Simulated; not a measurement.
The geometry is COD entry 1523584, unchecked; take it as a test cell.

A run on ZrIr3: DFT, PBE, all-electron LAPW, scalar-relativistic. The input:

```yaml
crystal:
  lattice:
    - [3.94, 0.0, 0.0]
    - [0.0, 3.94, 0.0]
    - [0.0, 0.0, 3.94]
  atoms:
    - { symbol: Zr, position: [0.0, 0.0, 0.0] }
    - { symbol: Ir, position: [0.0, 0.5, 0.5] }
    - { symbol: Ir, position: [0.5, 0.0, 0.5] }
    - { symbol: Ir, position: [0.5, 0.5, 0.0] }
kpoints:
  mp_grid: { grid: [9, 9, 9] }
scf:
  occupations: { method: fermi_dirac, width: 0.03 }
hamiltonian:
  xc: pbe
  pseudopotentials:
    kind: all_electron
    lapw: { basis_error: 0.001, muffin_tin_radii: { Zr: 1.56, Ir: 1.56 } }
output:
  forces: true
  stress: true
  eigenvalues: true
```

Did this run give a result to trust?

No. The input was rejected before any iteration. The typed spheres overlap: twice 1.560 Å exceeds the shortest distance, 2.786 Å; smaller radii, or none typed, cure it. It says:
```
Error: `kind: all_electron` solves this crystal on LAPW (the input types lapw, or this build lists no dataset of some species for it), and no LAPW basis is found for it: the given muffin-tin radii of Zr and Ir, or the smallest supported ones, add up to 3.120 Å, and 2.786 Å are free between these atoms; give smaller radii, or leave one out; where each species has a listed dataset, leave lapw and dirac_shells out and run without spin–orbit coupling, or set another kind (and leave the keys of all_electron out)
```
 The same cell converged in the base run, which differs by not having this change: all sphere radii typed as 1.56 A.
